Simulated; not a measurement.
Runs of the program on Ti2O. The structure is trigonal, space group P-3m1 (No. 164). Conventional cell: a = 2.919 Å, b = 2.919 Å, c = 4.713 Å, α = 90.00°, β = 90.00°, γ = 120.00°. Around Ti (site symmetry 3m) lie 3 O at 2.14 Å. Around O (site symmetry -3m) lie 6 Ti at 2.14 Å.

```csv
task,level,potentials or basis,spin,U,cell,k mesh,cutoff (eV),smearing,start of the occupations,double counting,hubbard projectors,basis error allowed,gap on the mesh (eV),pressure (GPa),largest force (eV/Å)
single point,PBE,"all-electron LAPW, scalar-relativistic",off,-,as given,7 × 7 × 4,304,fermi-dirac 0.04 eV,-,-,-,0.003 eV/atom,none,12.0,1.15
relaxation of the atoms,PBE-PBEsol,"all-electron LAPW, inner shells corrected to Dirac's equation","collinear, ferrimagnetic start",-,atoms relaxed from: cell strained at random at fixed volume,8 × 8 × 4,-,fermi-dirac 0.1 eV,-,-,-,0.001 eV/atom,-,13.0,-
atomic charges,r2SCAN+D3(BJ)+ATM+U,"all-electron LAPW, non-relativistic",off,Ti d U = 4 eV,as given,10 × 10 × 6,372,fermi-dirac 0.15 eV,auto,fll,ortho-atomic,0.0005 eV/atom,none,13.6,1.01
projected density of states,PBE+D3(BJ),all-electron PAW datasets made for the crystal,off,-,"atoms moved at random, drawn with an rms of 0.1 Å",10 × 10 × 6,400,methfessel-paxton 0.15 eV,-,-,-,-,-,5.3,0.74
single point,PBE,"all-electron LAPW, scalar-relativistic",off,-,as given,7 × 7 × 4,304,fermi-dirac 0.03 eV,-,-,-,0.003 eV/atom,none,12.0,(a)
```

Problem. Estimate the missing entries.

Solution. (a) 1.16.

Caveats: semilocal functionals often make such compounds metallic where correlation or magnetic order opens a gap, which also shifts bond lengths (some runs); forces of over 1 eV/Å show positions far from the minimum, so gaps and moduli don't describe the material at rest (some runs); the k mesh is thin for a metal, which can move the energy by tens of meV per atom (some runs); pairwise dispersion overbinds metals, which lowers pressure and volume (some runs); the starting moments weren't kept (some runs); U is the effective U less J, on atomic orbitals that reach past the spheres (some runs); U without spin polarisation on a metal has little footing (some runs).

A gap of «none» marks a metal or a gap under the smearing width.

The runs don't all hold the same shells in valence.

Timing: 5 timed runs behind this (inputs of 3 atoms) took 4.7 s to 4.7 min of wall time each (median 26 s), on 2 threads of Arm Neoverse N1 or Arm Neoverse V2. Among them: PBE single point (2 runs), 4.7 to 7.8 s each; PBE-PBEsol relaxation, 4.7 min. Launch command: `dft run input.yaml --threads 2 --pin off --max-ram 5120MiB --backend cpu --events-out ev --progress --plain --runs-dir out`. This isn't a like-for-like benchmark. The hosts were shared with other jobs. The program was a development build.
